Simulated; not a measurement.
**CuO: single point with PBE**

Crystal: CuO.

```
Cu O
1.0
     4.16094    0.00000    0.00000
     0.00000    4.16094    0.00000
     0.00000    0.00000    3.88764
Cu O
3 3
Cartesian
  2.0805 0.0000 1.9438
  0.0000 2.0805 1.9438
  0.0000 0.0000 0.0000
  0.0000 0.0000 1.9438
  2.0805 0.0000 0.0000
  0.0000 2.0805 0.0000
```

Measurements of this composition are mostly on another form, of space group No. 15.

```yaml
Program: an electronic-structure code
Task: single point
Functional: PBE
Potentials_or_basis: built-in PAW
Cutoff: "420 eV (not typed: the program's choice for these potentials)"
k_mesh: 11 × 11 × 12
Occupations: fermi-dirac, width 0.05 eV
Spin: no spin polarisation
```

```json
{"Pressure": "1.8 GPa", "Band gap on the k mesh": "none (metal or under the smearing width)"}
```

Stress tensor (GPa, compression positive):
```
2.22 0.00 0.00
0.00 2.22 0.00
0.00 0.00 0.84
```

Levels at points of the mesh, in eV from the Fermi level:
```csv
k point,band 36,band 37,band 38,band 39,band 40,band 41
"(0.00, 0.00, 0.00)",-1.48,-1.48,-1.48,-1.39,1.28,6.06
"(0.00, 0.00, -0.50)",-0.74,-0.21,-0.21,0.00,5.08,6.74
```

Run time: 13 s on 2 threads of Arm Neoverse V1, with other jobs on the host, peak memory 0.56 GiB.

Caveat: the pressure holds a Pulay correction of +0.7 GPa for the finite cutoff; an odd number of electrons without spin polarisation forces a metal; a magnetic or distorted state may lie lower; the run has no spin polarisation; semilocal functionals often make such compounds metallic where correlation or magnetic order opens a gap, which also shifts bond lengths. With open d or f shells a metallic result of PBE can be an artefact of self-interaction; +U or a hybrid may open a gap.
